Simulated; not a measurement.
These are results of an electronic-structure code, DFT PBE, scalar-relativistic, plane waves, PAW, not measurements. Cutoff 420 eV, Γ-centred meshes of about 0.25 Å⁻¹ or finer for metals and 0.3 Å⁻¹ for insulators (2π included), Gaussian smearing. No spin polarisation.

A is a structure of RbBr on record, a cell as deposited in COD. B is the lowest cell that a search over 29 trial structures found without seeing A, relaxed at this level.

A.

```
Rb Br
1.0
     0.00000    3.42750    3.42750
     3.42750    0.00000    3.42750
     3.42750    3.42750    0.00000
Rb Br
1 1
Direct
  0.00000 0.00000 0.00000
  0.50000 0.50000 0.50000
```

B.

```
Rb Br
1.0
     0.00000    3.50848    3.50848
     3.50848    0.00000    3.50848
     3.50848    3.50848    0.00000
Rb Br
1 1
Cartesian
  3.5085 3.5085 3.5085
  0.0000 0.0000 0.0000
```

Question: Did the search find A's structure, and how do the energies compare once A is relaxed?

Answer: A relaxes into the same structure; its volume changes by 7.3 % to 43.19 Å³/atom. The two are level, and the search found it.

Some candidate types were left out of the draw beforehand, so a known form may be missing.

Run times: 5 of the runs behind this (PBE cell relaxation; inputs of 2 to 8 atoms) took 5.2 s to 14 min of wall time each (median 12 s), on one thread of Arm Neoverse N1. The hosts were shared, so the times are rough. The program was a development build.
